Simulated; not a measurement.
# From the elastic tensor of MnV at 6 GPa (stress–strain coefficients) to moduli and sound speeds

All numbers below come from DFT PBEsol, scalar-relativistic, plane waves, PAW. Plane waves to 420 eV; Γ-centred k mesh 14×14×14; Fermi-Dirac smearing of 0.15 eV. No spin polarisation.

Symmetry: Pm-3m, No. 221, cubic system. Conventional cell: a = 2.817 Å, b = 2.817 Å, c = 2.817 Å, α = 90.00°, β = 90.00°, γ = 90.00°. Mn (site symmetry m-3m) has 8 V at 2.44 Å as nearest neighbours. V (site symmetry m-3m) is surrounded by 8 Mn at 2.44 Å.

In a metal, frequencies and elastic constants depend on the k mesh and the smearing, soft modes and shear constants most. Spin polarisation was left out, and a magnetic state may lie lower. Other phases may be more stable at this pressure.

Relaxed-ion constants (GPa, on the Cartesian axes of the calculation):
```
550.6 155.5 155.5   0.0   0.0   0.0
155.5 550.6 155.5   0.0   0.0   0.0
155.5 155.5 550.6   0.0   0.0   0.0
  0.0   0.0   0.0  99.9   0.0   0.0
  0.0   0.0   0.0   0.0  99.9   0.0
  0.0   0.0   0.0   0.0   0.0  99.9
```

Density 7.862 g/cm³; 2 atoms in 22.36 Å³.

The values that follow are for a polycrystal of randomly turned grains, by Hill's mean where one number stands.

With S = C⁻¹: B_V = (C11+C22+C33+2(C12+C13+C23))/9, G_V = (C11+C22+C33−C12−C13−C23+3(C44+C55+C66))/15, 1/B_R = S11+S22+S33+2(S12+S13+S23), 15/G_R = 4(S11+S22+S33−S12−S13−S23)+3(S44+S55+S66); Hill is their mean. Then v_l = √((B+4G/3)/ρ), v_t = √(G/ρ), v_m = [(2/v_t³+1/v_l³)/3]^(−1/3) and Θ = (ħ/k_B)·v_m·(6π²n/V)^(1/3) for n atoms in the volume V; E = 9BG/(3B+G), ν = (3B−2G)/(2(3B+G)) and A^U = 5G_V/G_R + B_V/B_R − 6.

```
Bulk modulus, Voigt / Reuss / Hill          : 287.2 / 287.2 / 287.2 GPa
Shear modulus, Voigt / Reuss / Hill         : 138.9 / 124.5 / 131.7 GPa
Young's modulus                             : 343 GPa
Poisson ratio                               : 0.301
Pugh ratio B/G                              : 2.18
Universal anisotropy index                  : 0.58
Longitudinal and transverse sound speeds    : 7673 and 4093 m/s
Debye temperature from the mean sound speed : 609 K
```

Cost: 1 run of about 1.3 core-minutes, on Arm Neoverse V1 (shared hosts).